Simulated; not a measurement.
## Cl₂ on several surfaces: where does it stick?

Plane-wave DFT, PBE+D3(BJ), scalar-relativistic PAW potentials, cutoff 420 eV, no spin-orbit coupling; no spin polarisation. One Cl₂ on the relaxed slab of each surface, relaxed from 2 to 3 starts; the lowest end is kept. E_ads counts from the clean slab and the free molecule, negative is bound, no zero-point or thermal terms.

```csv
surface,area per molecule (Å²),slab thickness (Å)
"SnSe₂ (P-3m1)(001), top plane Se",51,3.2
"Al (Fm-3m)(111), top plane Al",27,4.6
"Au (Fm-3m)(111), top plane Au",29,4.7
```

Task: Order the surfaces by binding, and say what becomes of the molecule.

Result:
| surface | E_ads (eV) | ends as | lowest atom over the slab (Å) |
| --- | --- | --- | --- |
| Al (Fm-3m)(111), top plane Al | -3.84 | Cl + Cl | 1.58 |
| Au (Fm-3m)(111), top plane Au | -0.49 | one piece | 2.43 |
| SnSe₂ (P-3m1)(001), top plane Se | -0.34 | one piece | 2.34 |

Task: What does that mean for selective growth or etching at 500 K?

Result: Where it stays in one piece the residence time is τ = 10⁻¹³ s × exp(−E_ads/k_BT): Au (Fm-3m)(111), top plane Au 10^-8 s, SnSe₂ (P-3m1)(001), top plane Se 10^-10 s. Where it came apart without a barrier in the relaxation, the energy is that of a reaction, and the way back is recombination. The spread of 3.50 eV between the strongest and the weakest surface is 81 k_BT, which favours Al (Fm-3m)(111), top plane Al. Selectivity in a process also hangs on barriers, coverage, defects and the groups that really cover the surface; few starts were tried, so lower ends can exist.

Spin-orbit coupling, left out, matters for the members with heavy elements. Slabs are thin, meshes coarse (errors of a tenth or two of an eV), and their faces ideal or simply closed, not reconstructed as in a reactor.

Cost: about 53 core-minutes for the runs cited, on AMD EPYC 9R45 (Zen 5), Arm Neoverse V2, Intel Xeon 6975P-C (Granite Rapids) (shared hosts).